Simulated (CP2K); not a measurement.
The system is HfRu.

```xyz
2
Lattice="3.2330 0.0000 0.0000 0.0000 3.2330 0.0000 0.0000 0.0000 3.2330" Properties=species:S:1:pos:R:3 pbc="T T T"
Hf    0.0000    0.0000    0.0000
Ru    1.6165    1.6165    1.6165
```

Base run:

| Quantity | Value |
| --- | --- |
| Program | CP2K 2026.2 |
| Functional | PW91 |
| Potentials or basis | POTENTIAL_UZH Hf GTH-PBE-q12, Ru GTH-PBE-q16; TZVP-MOLOPT-PBE-GTH basis |
| Density cutoff | 9184 eV |
| k mesh | 8 × 8 × 8 |
| Occupations | fermi-dirac, width 0.05 eV |
| Spin | no spin polarisation |

Its results: band gap on the k mesh none (metal or under the smearing width); pressure 2.0 GPa.

Task: The run is repeated on the same cell with these changes: functional from PW91 to HLE16. What comes out?

Result: Band gap on the k mesh none (metal or under the smearing width); pressure -36.6 GPa.

Caveats: the potentials were made for another functional, which shifts forces and pressure; the basis of atomic orbitals isn't converged, which shifts pressures, moduli and gaps; the potentials were made for a functional far from this one (some runs); the cell as given lies far from equilibrium (some runs).

Wall-clock times with 2 atoms in the input: PW91 single point, 48 s; HLE16 single point, 53 s. They ran on one thread of Intel Xeon 6975P-C (Granite Rapids). Launch command: `OMP_NUM_THREADS=1 cp2k.psmp -i hfru_scf.inp -o hfru_scf.out`. The times give a sense of scale, and aren't a controlled comparison. The hosts were shared with other jobs, which can slow a run.
